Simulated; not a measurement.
**LiPt: strain energy, fitted**

LiPt, P-6m2, a = 2.720 Å, c = 4.206 Å. The structure is a COD entry; whether it is the stable form wasn't checked. The program: PBEsol, PAW, 420 eV, Γ-centred 18×18×10 mesh on 2 atoms, Gaussian smearing 0.10 eV; no spin polarisation. Series: shear of c along a, cell held, atoms relaxed; x is the strain in per cent (engineering shear). y is the free energy over the unstrained cell, V0 = 13.471 Å³/atom. Symmetry makes y even in x.

```tsv
x (%)	y (meV/atom)
0.0	0.00
1.5	0.26
3.0	1.04
4.5	?
6.0	4.05
9.0	8.79
```

Problem. Fit y = c2 x² + c4 x⁴ to the other rows, turn c2 into a modulus, and predict the missing energy.

Solution. Least squares on the rows shown. y = 0.1158 x² − 8.984×10⁻⁵ x⁴. In eV per unit strain² c2 is 1.158; this is the shear stiffness (E = ½ C V0 γ²): 2 × 1.158 × 160.2 / (13.471) = 28 GPa. At x = 4.5 the fit asked for gives 2.31 meV/atom. The run gave 2.31 meV/atom, the same to the digits shown.

Spin–orbit coupling is left out, which can shift energies with elements as heavy as these.

Wall-clock times with 2 atoms in the input, where recorded: PBEsol single point, 6.8 s; PBEsol relaxation (5 runs), 26 to 41 s each. They ran on one thread (processor not recorded). The times give a sense of scale, and aren't a controlled comparison. The program was a development build.
